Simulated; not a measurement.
# ScAl: changes ranked by their effect on the pressure

```
CELL_PARAMETERS angstrom
3.37035 0.00000 0.00000
0.00000 3.37035 0.00000
0.00000 0.00000 3.37035
ATOMIC_POSITIONS crystal
Sc 0.50000 0.50000 0.50000
Al 0.00000 0.00000 0.00000
```

Atom numbers follow the list: Sc1, Al2.

The cell is the one relaxed in the Materials Project (mp-331), not relaxed further here; entries there can be hypothetical.

All numbers below come from an electronic-structure code, DFT, LDA, all-electron LAPW, scalar-relativistic.

The runs use a Γ-centred 10×10×10 k mesh, Fermi–Dirac smearing of 0.05 eV, basis error target 0.25 meV/atom, no spin polarisation.

In this reference run the pressure is -4.4 GPa (positive in compression). Each change below is made alone, on the same k mesh, with fractional coordinates held unless an atom is moved; x, y and z are the Cartesian axes.

Order the changes by the shift of the pressure, most negative first.
A. functional pbesol
B. functional r2scan
C. volume scaled by 0.97
D. functional pbe
E. volume scaled by 1.03
F. spin-orbit coupling on

E (-1.9 GPa), F (0.0 GPa), C (+2.2 GPa), A (+2.6 GPa), B (+4.4 GPa), D (+5.0 GPa).

Cost: 7 timed runs behind this (inputs of 2 atoms) took 7.5 to 76 s of wall time each (median 8.7 s), on one thread (processor not recorded). Launch command of the longest: `dft run input.yaml --threads 1 --pin off --max-ram 2048MiB --backend cpu --events-out ev --progress --plain --runs-dir out`. The program was a development build.
